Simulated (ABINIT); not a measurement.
Input of an ABINIT 10.8.3 (patched build) run:

The input run.abi:

```
pp_dirpath "./"
pseudos "Si.upf, C.upf"

acell 5.8233258895 5.8233258895 5.8233258895
rprim
     0.0000000000     0.7071067812     0.7071067812
     0.7071067812     0.0000000000     0.7071067812
     0.7071067812     0.7071067812     0.0000000000
ntypat 2
znucl 14 6
natom 2
typat 1 2
xcart
     0.0000000000     0.0000000000     0.0000000000
     3.2685000000     3.2685000000     3.2685000000 Angstrom

ecut 1006.821291 eV

kptopt 1
ngkpt 8 8 8
nshiftk 1
shiftk 0.0 0.0 0.0

ixc 7

nband 8
occopt 3
tsmear 0.00183747

nstep 100
tolvrs 1.0e-10

iomode 3
prtwf 0
prtden 0
prteig 0
prtebands 0
enunit 2
```

Potentials or basis: PseudoDojo NC SR LDA v0.4.1 standard.

Launch:

```bash
$ abinit run.abi > log 2>&1
```

Problem. Predict the band gap on the k mesh.

Solution. 1.33 eV, indirect (least direct gap 4.53 eV).

Problem. Estimate the pressure.

Solution. -5.2 GPa.

**What was measured.**

From “Insight into the structural, elastic and electronic properties of a new orthorhombic 6O-SiC polytype”, 2020, pmc:7200658, for a bulk crystal of SiC: band gap 2.4 eV (indirect).

A measured gap of SiC is 2.4 eV (indirect; quoted in “Insight into the structural, elastic and electronic properties of a new orthorhombic 6O-SiC polytype”, 2020, pmc:7200658); the calculated 1.33 eV misses it by -1.07 eV. The value is that of LDA on a finite k mesh, which can miss the band edges, without temperature or zero-point motion. Semilocal functionals fall short of measured gaps as a rule.

Run time: the LDA single point behind this (2 atoms in its input) needed 7.9 s on one thread of Arm Neoverse V2. The host was shared with other jobs, which can slow a run.
